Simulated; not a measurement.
**Two states of FeClO**

```
Fe O Cl
1.0
     3.74169    0.00000    0.00000
     0.00000    3.29269    0.00000
     0.00000    0.00000    7.63306
Fe O Cl
2 2 2
Direct
  0.00000 0.50000 0.09700
  0.50000 0.00000 0.90300
  0.00000 0.00000 0.91700
  0.50000 0.50000 0.08300
  0.00000 0.00000 0.30500
  0.50000 0.50000 0.69500
```

Method: PBE; PAW, plane waves to 420 eV, 5×6×3 (shifted by 0.5, 0.5, 0.5 steps) mesh, gaussian occupations (width 0.0794 eV), atoms fixed. The cell carries a charge of +1 e on a uniform background.

State A: Fe1 up, Fe2 up (collinear spin). State B: Fe1 up, Fe2 down (collinear spin).

Problem. Compare the two self-consistent states.

Solution. State B is lower by 15.7 meV an atom at zero smearing.

```tsv
state	free energy (meV/atom)	largest moment in a small sphere (μB)	net moment (μB/cell)	gap on mesh (eV)	pressure (GPa)	largest force (eV/Å)
A	15.5	2.97	7.65	metal	n/a	0.76
B	0.0	2.95	0.00	metal	n/a	1.14
```

Origin: a database entry at a rescaled volume. Caveats: semilocal functionals often miss the gap of such magnets; the k mesh is coarse if the cell is a metal; charged cell with a uniform background.

Cost: of two timed runs behind this (inputs of 6 atoms), the shorter needed 44 s of wall time and the longer 72 s, on one thread (processor not recorded). The program was a development build.
